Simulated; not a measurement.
## Computed properties of AlPt$_{3}$

```
Al Pt
1.0
     3.88993    0.00000    0.00000
     0.00000    3.88993    0.00000
     0.00000    0.00000    3.88993
Al Pt
1 3
Direct
  0.00000 0.00000 0.00000
  0.00000 0.50000 0.50000
  0.50000 0.50000 0.00000
  0.50000 0.00000 0.50000
```

Atoms are numbered in the order listed.

Structure from Materials Project entry mp-188 (possibly hypothetical), not relaxed further.

Spin polarisation is left out, and whether a magnetic state lies lower isn't shown here.

No spin–orbit coupling, which matters for the heavy atoms here.

Levels of theory: DFT, r2SCAN, all-electron LAPW, scalar-relativistic; DFT, r2SCAN, PAW with the program's default frozen-core files, scalar-relativistic.

For LAPW: a Γ-centred 9×9×9 k mesh, Fermi–Dirac smearing of 0.08 eV, basis error target 1 meV/atom, no spin polarisation. PAW takes a cutoff of 500 eV at this cell (files made with PBE, cores remade for this functional). The runs share mesh, smearing and spin set-up. Values come from LAPW unless marked.

```yaml
Density_of_states_at_the_Fermi_level_0.2_eV_bin: 2.83 states/eV per cell
Pressure_at_this_cell: 0.08 GPa
Volume_per_atom: 14.72 Å³
```

Q: Löwdin charges (with 0.46 e of the cell spilling out of the atomic basis, so their sizes and signs hang on that basis): what does the calculation give?

A: Al1 -0.33, Pt2 0.26 e.

Q: Band gap: what does the calculation give?

A: none: with an odd electron count and no spin polarisation the bands can't all be full, a metal in this set-up (spin order or a larger cell could open a gap).

Q: Give the computed value. Bader charges (from the PAW run).

A: Al1 +2.17, Pt2 -0.72 e.

Of two timed runs behind this (inputs of 4 atoms), the shorter took 39 s of wall time and the longer 2.4 min, on one thread (processor not recorded). The program was a development build.
